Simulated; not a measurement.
The geometry is COD entry 8107412, unchecked; take it as a test cell. The listed cell was then made from it by scaling, straining or moving an atom.

NbGa$_{3}$: DFT, LDA, all-electron PAW with datasets made for the crystal, scalar-relativistic. What sets it apart from a plain run of this crystal: volume scaled by 0.98.

Command: `dft run input.yaml --threads 1 --pin off --max-ram 4096MiB --backend cpu --events-out ev --progress --plain --runs-dir out` The run took 120 s on 1 thread of Arm Neoverse V1, on a shared host, peak memory 1.4 GiB.

```yaml
crystal:
  lattice:
    - [-1.8837714286, 1.8837714286, 4.323238046]
    - [1.8837714286, -1.8837714286, 4.323238046]
    - [1.8837714286, 1.8837714286, -4.323238046]
  atoms:
    - { symbol: Nb, position: [0.0, 0.0, 0.0] }
    - { symbol: Ga, position: [0.5, 0.5, 0.0] }
    - { symbol: Ga, position: [0.75, 0.25, 0.5] }
    - { symbol: Ga, position: [0.25, 0.75, 0.5] }
kpoints:
  mp_grid: { grid: [14, 14, 14] }
scf:
  occupations: { method: fermi_dirac, width: 0.05 }
hamiltonian:
  xc: lda
  pseudopotentials: { kind: all_electron, datasets: crystal }
output:
  forces: true
  stress: true
  eigenvalues: true
  efg: { contact_densities: true }
```

Output (standing set-up lines are left out):

```
hamiltonian.pseudopotentials.datasets: crystal makes datasets for this crystal and solves the spheres of its atoms anew in each pass: cutoff 280.0 eV, the density's 1120.0 eV; for an error of 0.50 meV an atom under PBE, 2.0 meV for the cell; an energy difference from a run of another recipe may be off by several times the error for the cell, under r2SCAN by more, where some 0.1 meV an atom stays at smaller errors; Ga in spheres of 1.312 Å, 13 of its electrons in bands; Nb in spheres of 1.349 Å, 13 of its electrons in bands
Pseudopotential: Nb, paw, valence charge 13, recommended cutoff 280 eV (normal), Koelling and Harmon's equation, gaussian nucleus
Pseudopotential: Ga, paw, valence charge 13, recommended cutoff 280 eV (normal), Koelling and Harmon's equation, gaussian nucleus
Crystal: 4 atoms, lattice volume = 61.366 Å³
Basis set: ecut = 280 eV, 631 PW (Γ)
Space group: I4/mmm (ITA 139), of the structure as read, at distance tolerance 3.9e-5 Å
PAW one-centre angular grid: Nb, 590 points (default); XC on its mesh's 1883 points in the sphere
PAW one-centre angular grid: Ga, 590 points (default); XC on its mesh's 1901 points in the sphere
iter 1 solved again at ethr=6.72e-3 eV; its pass at ethr=1.00e-1 eV (dr2=3.49e0 eV) is discarded
SCF iter   1: F=—  HF=-262310.240742 eV  |F-HF|=—  |Δ(HF+E_count)|=         —  Δρ=6.12e-2  dr2=3.40e0  ethr=6.72e-3  ⟨swp⟩=2.2  Hψ=36376  notcnv=0
preconditioner: auto → Kerker (q_TF=auto, 2.654 Å⁻¹)  [metal: Δε(μ)=0.016 eV  Ē_g=16.609 eV  σ=0.050 eV  W_gap=0.08  n_scr=14 (ndim 8)  ℏωp=33.5 eV  f_vac=0.000  D(μ)=0.93/eV (n_scr^D=2)]
SCF iter   2: F=—  HF=-262309.566982 eV  |F-HF|=—  |Δ(HF+E_count)|=   6.74e-1  Δρ=3.21e-2  dr2=7.92e-1  ethr=6.54e-3  ⟨swp⟩=3.0  Hψ=16405  notcnv=0
SCF iter   3: F=—  HF=-262309.378724 eV  |F-HF|=—  |Δ(HF+E_count)|=   1.88e-1  Δρ=1.10e-2  dr2=1.08e-1  ethr=1.52e-3  ⟨swp⟩=4.0  Hψ=18994  notcnv=0
SCF iter   4: F=—  HF=-262309.392502 eV  |F-HF|=—  |Δ(HF+E_count)|=   1.38e-2  Δρ=4.18e-3  dr2=1.53e-2  ethr=2.07e-4  ⟨swp⟩=2.9  Hψ=17624  notcnv=0  defer=13
SCF iter   5: F=—  HF=-262309.390935 eV  |F-HF|=—  |Δ(HF+E_count)|=   1.57e-3  Δρ=2.03e-3  dr2=3.25e-3  ethr=2.94e-5  ⟨swp⟩=3.0  Hψ=19407  notcnv=0
SCF iter   6: F=—  HF=-262309.389338 eV  |F-HF|=—  |Δ(HF+E_count)|=   1.60e-3  Δρ=8.04e-4  dr2=5.72e-4  ethr=6.24e-6  ⟨swp⟩=3.0  Hψ=18608  notcnv=0
SCF iter   7: F=—  HF=-262309.388517 eV  |F-HF|=—  |Δ(HF+E_count)|=   8.21e-4  Δρ=3.88e-4  dr2=1.29e-4  ethr=1.10e-6  ⟨swp⟩=3.0  Hψ=19150  notcnv=0  defer=1
iter 8 solved again at ethr=2.18e-8 eV; its pass at ethr=2.49e-7 eV (dr2=1.13e-5 eV) is discarded
SCF iter   8: F=—  HF=-262309.388857 eV  |F-HF|=—  |Δ(HF+E_count)|=   3.40e-4  Δρ=1.29e-4  dr2=1.14e-5  ethr=2.18e-8  ⟨swp⟩=2.1  Hψ=33697  notcnv=0  defer=6
SCF iter   9: F=—  HF=-262309.388864 eV  |F-HF|=—  |Δ(HF+E_count)|=   6.36e-6  Δρ=6.39e-5  dr2=3.07e-6  ethr=2.18e-8  ⟨swp⟩=3.0  Hψ=19762  notcnv=0
SCF iter  10: F=—  HF=-262309.388854 eV  |F-HF|=—  |Δ(HF+E_count)|=   9.77e-6  Δρ=2.19e-5  dr2=3.18e-7  ethr=5.90e-9  ⟨swp⟩=3.0  Hψ=19603  notcnv=0
SCF iter  11: F=-262309.388852 eV  HF=-262309.388852 eV  |F-HF|=5.42e-8  |Δ(HF+E_count)|=   1.46e-6  Δρ=8.07e-6  dr2=6.51e-8  ethr=6.11e-10  ⟨swp⟩=3.0  Hψ=19571  notcnv=0
SCF 1 converged in 11 iterations: F = -262309.388855 eV  dr2 = 6.51e-8
  Residual-converged pass: ⟨swp⟩=3.3  Hψ=17269  notcnv=0  max |occ|·‖R‖ = 6.6e-6 eV (tolerance 6.7e-6 eV)  dr2=6.65e-8  dr2_onsite=2.05e-8  max |Δocc| = 8.8e-10
  greatest PAW one-centre occupation: 0.998 electrons in one spin orbital (limit 2), on the Nb atom at site 0 (counted from 0), in its partial waves of l = 0
SCF converged after 11 iterations
Free energy (F): -262309.388855 eV
Harris-Foulkes:  -262309.388855 eV  (|F-HF|=5.42e-8)
Internal energy: -262309.383147 eV  (E = F + TS)
E sigma→0 (E₀):  -262309.386001 eV
Entropy (-TS):   -0.005708 eV (-1.427 meV/atom)
Past the cutoff: the bands carry plane waves up to 1.75 times it, of which those up to 1.5 times it add -0.000183 eV an atom, each by itself; the spheres take 0.000272 eV an atom off the energy for waves past 1.75 times it
By the cutoff:   a pressure is off by up to 0.007 GPa (1.2 times the spheres' own share and the shells' term, over an atom's volume, and 0.004 GPa: a bound that held against runs at twice the plane waves)
Past the cutoffs: a stress includes 0.0007 GPa for waves and charges beyond them, in addition to the slope of what the spheres take
In the spheres:  the bands' charges fall short by 2.8e-7 e at most (sound up to 1e-3)
Fermi energy:    17.437401 eV
--- Per-component energies (eV) ---
  The terms above E_closure are by the made datasets' own strengths, without shells solved beside the bands.
--- Forces (eV/Å), atoms counted from 1 ---
  atom   1  Nb     0.00000000     0.00000000     0.00000000
  atom   2  Ga     0.00000000     0.00000000    -0.00000000
  atom   3  Ga     0.00000000     0.00000000     0.00000000
  atom   4  Ga     0.00000000    -0.00000000     0.00000000
  max |Σ_I F_I| component: 2.37e-30 eV/Å
--- Stress (GPa, compression-positive) ---
       -3.228213       0.000000       0.000000
        0.000000      -3.228213       0.000000
        0.000000      -0.000000      -2.105954
  P = ⅓ Tr σ = -2.8541 GPa (-28.541 kbar)
--- PAW observables at the nuclei: V_zz in 10²¹ V/m², potentials from the cell's mean, atoms counted from 1 ---
  atom   1  Nb V_zz =    -7.184100   η = -0.0000   by run symmetry: allowed
            electrostatic potential = -6137.941673 V   contact ρ = 538603.528016 e/Å³
  atom   2  Ga V_zz =   +12.282476   η = 0.0000   by run symmetry: allowed
            electrostatic potential = -4135.241675 V   contact ρ = 186550.771781 e/Å³
  atom   3  Ga V_zz =    -2.718579   η = 0.0000   by run symmetry: allowed
            electrostatic potential = -4135.261357 V   contact ρ = 186535.756301 e/Å³
  atom   4  Ga V_zz =    -2.718579   η = 0.0000   by run symmetry: allowed
            electrostatic potential = -4135.261357 V   contact ρ = 186535.756301 e/Å³
--- Band table (eV; the first three rows and the last of 244) ---
  k-point 0: bands = ["-37.4817", "-13.7076", "-13.7076", "-13.5490", "1.8197", "1.9334", "1.9672", "2.0629", "2.0629", "2.0868", "2.0909", "2.1381", "2.1381", "2.1614", "2.3767", "2.3816", "2.3816", "2.4332", "2.5987", "5.3706", "12.3411", "13.8794", "14.6985", "15.0346", "15.0346", "17.1209", "17.8256", "19.1558", "19.1558"]
  k-point 1: bands = ["-37.4813", "-13.7127", "-13.7112", "-13.5485", "1.8350", "1.9434", "1.9785", "2.0606", "2.0655", "2.0904", "2.0916", "2.1297", "2.1544", "2.1729", "2.3660", "2.3695", "2.3867", "2.4248", "2.5780", "5.4904", "12.4348", "13.6785", "14.4292", "14.6310", "15.2772", "17.0378", "17.8476", "19.2796", "19.4414"]
  k-point 2: bands = ["-37.4802", "-13.7262", "-13.7209", "-13.5468", "1.8696", "1.9733", "2.0064", "2.0535", "2.0761", "2.0883", "2.0988", "2.1328", "2.1906", "2.1943", "2.3357", "2.3467", "2.3814", "2.4014", "2.5291", "5.8462", "12.6814", "13.3456", "13.4793", "14.4777", "15.6650", "15.7740", "19.0255", "19.5115", "19.5273"]
  k-point 243: bands = ["-37.4814", "-13.7077", "-13.7077", "-13.5593", "1.8471", "1.8576", "1.9006", "1.9006", "2.0024", "2.0604", "2.0635", "2.1457", "2.3383", "2.3383", "2.3440", "2.3440", "2.4315", "2.4459", "2.5987", "7.1331", "8.0241", "13.9398", "15.7963", "15.7963", "16.3172", "17.4961", "17.4961", "17.8541", "20.4879"]
```
